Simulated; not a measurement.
# Lattice dynamics at Γ of CsAu (Pm-3m)

Perturbation theory with PBEsol in a plane-wave code on the PBEsol cell, ground state and force constants on a 6×6×6 mesh. The values are computed, spin-unpolarised, and not measurements.

Space group Pm-3m (No. 221), cubic; a = 4.164 Å in the conventional setting, 36.11 Å³ an atom. Around Cs lie 8 Au at 3.61 Å; around Au lie 8 Cs at 3.61 Å.

Space group Pm-3m (No. 221). a = 4.164 Å, b = 4.164 Å, c = 4.164 Å, α = 90.00°, β = 90.00°, γ = 90.00°
```csv
atom,site,symmetry,x,y,z
Cs,1a,m-3m,0.0000,0.0000,0.0000
Au,1b,m-3m,0.5000,0.5000,0.5000
```

Optical modes without the longitudinal term:
```
ω (cm⁻¹)  degeneracy  IR intensity, summed over the level ((D/Å)²/amu)
      59           3                                              1.27
```

The optical mode at Γ lies at 59 cm⁻¹ without the longitudinal term. With the long-range field the highest mode reaches 74 cm⁻¹. By the program's warning the force constants, and with them frequencies and ε⁰, aren't converged on this mesh.

ε∞: 6.14 in all directions. With the ions relaxed, ε⁰ is 9.7 in all directions. Born charges, averaged over directions: Cs +1.21, Au -1.21 e.

With one polar mode in a cubic crystal the Lyddane-Sachs-Teller relation applies: (ω_LO/ω_TO)² = (74.2/58.9)² = 1.588, and ε⁰/ε∞ = 9.747/6.138 = 1.588. The refractive index √ε∞ is 2.48.

For comparison, on the r2SCAN cell the mean ε∞ is 5.09 with r2SCAN (ground state on 6×6×6; least gap 1.32 eV), 5.39 with PBE (ground state on 6×6×6; least gap 0.99 eV).

No spin-orbit coupling is included; it can move band edges with weight on the heavy atoms by tenths of an eV.

Cost: 8 timed runs behind this needed 3.1 to 92 s of wall time each (median 13 s), on 2 threads of Arm Neoverse N1. For example: PBE band structure (2 atoms), 3.1 s; r2SCAN single point (2 atoms), 4.8 s; PBE relaxation (2 atoms), 5.5 s; PBEsol relaxation (2 atoms), 8.5 s; r2SCAN relaxation (2 atoms), 17 s; PBEsol phonon run, 41 s. This isn't a like-for-like benchmark. The hosts were shared, and the program was a development build.
